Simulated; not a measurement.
**WN2 (P-6m2): G0W0 against its settings**

WN2 (P-6m2) from a database of computed structures, relaxed with r2SCAN; one-shot G0W0 without spin-orbit coupling. Calculated for a static, non-magnetic cell.

```cif
data_structure
_symmetry_space_group_name_H-M 'P-6m2'
_symmetry_Int_Tables_number 187
_cell_length_a 2.9100
_cell_length_b 2.9100
_cell_length_c 3.8928
_cell_angle_alpha 90.000
_cell_angle_beta 90.000
_cell_angle_gamma 120.000
_cell_volume 28.55
loop_
_atom_site_label
_atom_site_type_symbol
_atom_site_symmetry_multiplicity
_atom_site_Wyckoff_symbol
_atom_site_fract_x
_atom_site_fract_y
_atom_site_fract_z
_atom_site_occupancy
W1 W 1 f 0.66667 0.33333 0.50000 1
N1 N 2 g 0.00000 0.00000 0.81805 1
```

Gaps are read over the mesh points alone. G0W0 here is at a finite number of bands, screening cutoff and k mesh, not at the basis limit.

| start | potentials | frequency model | mesh | empty bands | screening cutoff (eV) | Kohn-Sham gap (eV) | G0W0 gap (eV) | rough cost |
| --- | --- | --- | --- | --- | --- | --- | --- | --- |
| PBE | PAW | contour deformation | 6×6×4 | 46 | 80 | 1.28 | 1.44 | 29 core-seconds |
| PBE | PAW | contour deformation | 6×6×4 | 107 | 140 | 1.28 | 1.52 | 90 core-seconds |
| PBE | PAW | contour deformation | 6×6×4 | 197 | 210 | 1.28 | 1.56 | 6 core-minutes |
| HSE06 | PAW | contour deformation | 6×6×4 | 107 | 140 | 1.67 | 1.66 | 2.5 core-minutes |
| LDA | PAW | contour deformation | 6×6×4 | 107 | 140 | 1.26 | 1.56 | 90 core-seconds |
| r2SCAN | PAW | contour deformation | 6×6×4 | 107 | 140 | 1.36 | 1.57 | 100 core-seconds |
| PBE | PAW | Godby-Needs pole | 6×6×4 | 107 | 140 | 1.28 | 1.53 | 80 core-seconds |
| PBE | PAW | contour deformation | 9×9×6 | 46 | 80 | 1.28 | 1.43 | 3 core-minutes |
| PBE | norm-conserving | contour deformation | 6×6×4 | 107 | 140 | 1.28 | 1.52 | 3 core-minutes |

G0W0 moves the gap on the mesh from 1.28 eV (PBE) to 1.56 eV (H to K). Renormalisation factors Z lie between 0.73 and 0.78.

Raising bands and cutoff together moves the gap by +0.08 eV (80 to 140 eV), then +0.04 eV (140 to 210 eV); the last step is still large, so the basis limit isn't reached. Starting from HSE06 (1.67 eV against PBE's 1.28 eV) gives 1.66 eV, +0.14 eV from G0W0@PBE at the same screening cutoff. Starting from LDA (1.26 eV against PBE's 1.28 eV) gives 1.56 eV, +0.04 eV from G0W0@PBE at the same screening cutoff. Starting from r2SCAN (1.36 eV against PBE's 1.28 eV) gives 1.57 eV, +0.05 eV from G0W0@PBE at the same screening cutoff. The Godby-Needs plasmon pole differs from contour deformation by +0.01 eV. A 9×9×6 mesh in place of 6×6×4 changes the opening over PBE by -0.01 eV (the gap on the mesh by -0.01 eV). Norm-conserving potentials (wave cutoff 1240 eV against 420 eV) shift the quasiparticle gap by 0.00 eV and the PBE gap by 0.00 eV. r2SCAN runs take a wave cutoff of 500 eV.

Hardware for the timed runs behind this: 2 threads of Arm Neoverse V1. The hosts were shared with other jobs. The program was a development build.
